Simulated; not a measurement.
## Gradients around a point defect in HfO2 with yttrium replacing Hf

Defect: yttrium replacing Hf, cell charge -1, 24 atoms; a supercell of HfO2 (fluorite type, Fm-3m) built from a Materials Project structure (computed, not necessarily an observed phase), with the ions relaxed around the defect (PBE).

Space group Fm-3m (No. 225); a = 10.0643 Å.

| site | Wyckoff | site symmetry | x | y | z |
| --- | --- | --- | --- | --- | --- |
| Y | 4a | m-3m | 0.0000 | 0.0000 | 0.0000 |
| Hf2 | 24d | m.mm | 0.2500 | 0.2500 | 0.0000 |
| Hf8 | 4b | m-3m | 0.5000 | 0.5000 | 0.5000 |
| O9 | 32f | .3m | 0.3765 | 0.3765 | 0.3765 |
| O12 | 32f | .3m | 0.8702 | 0.6298 | 0.6298 |

One atom of each set is listed; the run and its k-mesh use a cell of 24 atoms with edges of 7.12, 7.12, 7.12 Å.

Method: Kohn–Sham DFT, PBE, plane waves and PAW, scalar-relativistic, 420 eV cutoff, Γ-centred 3×3×3 k-points, Fermi–Dirac smearing 0.01 eV, cell charge -1.

V_zz is the principal component of the electric field gradient with the largest magnitude, η = (V_xx − V_yy)/V_zz and C_Q = eQV_zz/h.

Moments used: Q(17O) = -25.58 mb; Q(177Hf) = 3365 mb. A dash for C_Q marks nuclei without such a moment.

Question: List the sites by distance from the defect with their parameters.

Answer: The run is not spin-polarised.

```csv
site,atoms alike,distance (Å),V_zz (10²¹ V/m²),η,C_Q (MHz)
Y,1,0.00,0.00,–,–
O12,8,2.26,-1.41,0.00,0.871
Hf2,6,3.56,5.68,0.42,462
O9,8,4.18,-0.97,0.00,0.598
Hf8,1,5.03,0.00,–,0
```

In the pure host every site is cubic and has no gradient, so all of these come from the defect and its images.

The impurity has 8 O at 2.26 Å.

The defect repeats with the cell of 24 atoms, so it feels its images. Hf2, O9 and Hf8 lie about as near to a second image as to the first, so V_zz and η there (zeros too) aren't those beside a lone defect. The relaxation keeps the site symmetry m-3m of the start, so the impurity can't leave its site; a start off the site could end lower. This high-symmetry form of HfO2 is unstable when cold, to shifts of the oxygen columns, towards the tetragonal form. The symmetry of the cell holds that distortion back, wholly or in part, and it would change the field gradients, the more the larger the distortion. A uniform background compensates the cell's charge. Without spin–orbit coupling the gradients at and beside Hf can be off by some per cent, at some sites by more. The cell keeps the host's lattice, and with the defect in it the PBE pressure is 13 GPa (in a charged cell this depends on the convention for the mean potential).

Cost: the run behind this (24 atoms in its input) needed 51 s of wall time on one thread of Arm Neoverse V2. Launch command: `dft run input.yaml --threads 1 --pin off --max-ram 2560MiB --backend cpu --events-out ev --progress --plain --runs-dir out`. The machine was shared with other jobs. The program was a development build.
